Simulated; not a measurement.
Ti2SnC:

```
Sn Ti C
1.0
     3.17017    0.00000    0.00000
    -1.58509    2.74545    0.00000
     0.00000    0.00000   13.69520
Sn Ti C
2 4 2
Direct
  0.66667 0.33333 0.25000
  0.33333 0.66667 0.75000
  0.66667 0.33333 0.91866
  0.66667 0.33333 0.58134
  0.33333 0.66667 0.41866
  0.33333 0.66667 0.08134
  0.00000 0.00000 0.50000
  0.00000 0.00000 0.00000
```

The cell comes from a database or a generator and needn't be the stable form of this composition.

- Program: an electronic-structure code
- Task: relaxation of cell and atoms
- Functional: LDA
- Potentials or basis: built-in PAW
- Cutoff: 420 eV (not typed: the program's choice for these potentials)
- k mesh: 10 × 10 × 2
- Occupations: fermi-dirac, width 0.05 eV
- Spin: no spin polarisation

At the start: volume 14.90 Å³/atom.

Problem. How do energy, volume and symmetry change on relaxing?

Solution. It ends after 8 steps and the volume is 14.16 Å³/atom (-4.9 %); space group P6_3/mmc (No. 194, to 0.05 Å).

Step by step:
| step | energy change (eV) | largest force (eV/Å) | volume (Å³) |
| --- | --- | --- | --- |
| 1 | 0.0000 | 0.3763 | 119.20 |
| 2 | -0.0681 | 0.5974 | 109.67 |
| 3 | -0.1566 | 0.0488 | 113.70 |
| 4 | -0.1577 | 0.0082 | 113.38 |
| 5 | -0.1578 | 0.0001 | 113.33 |
| 6 | -0.1533 | 0.0004 | 113.33 |
| 7 | -0.1534 | 0.0000 | 113.30 |
| 8 | -0.1533 | 0.0000 | 113.30 |

Final structure:
```yaml
crystal:
  lattice:
    - [3.11207, 0.00000, 0.00000]
    - [-1.55603, 2.69513, 0.00000]
    - [0.00000, 0.00000, 13.50806]
  atoms:
    - { symbol: Sn, position: [0.66667, 0.33333, 0.25000] }
    - { symbol: Sn, position: [0.33333, 0.66667, 0.75000] }
    - { symbol: Ti, position: [0.66667, 0.33333, 0.91852] }
    - { symbol: Ti, position: [0.66667, 0.33333, 0.58148] }
    - { symbol: Ti, position: [0.33333, 0.66667, 0.41852] }
    - { symbol: Ti, position: [0.33333, 0.66667, 0.08148] }
    - { symbol: C, position: [0.00000, 0.00000, 0.50000] }
    - { symbol: C, position: [0.00000, 0.00000, 0.00000] }
```

Caveat: the plane-wave basis is chosen anew once the cell has moved, so the energies of steps on either side of that aren't comparable; the PAW data sets come from PBE, with cores solved anew for the run's functional, which leaves a small shift of forces and pressure.

The LDA cell relaxation behind this (8 atoms in its input) took 25 s of wall time on 4 threads of Arm Neoverse V1, with a peak memory of 0.56 GiB. The command was `dft run input.yaml --threads 4 --pin off --max-ram 11264MiB --backend cpu --events-out ev --progress --plain --runs-dir out`. The host was shared with other jobs. The program was a development build.
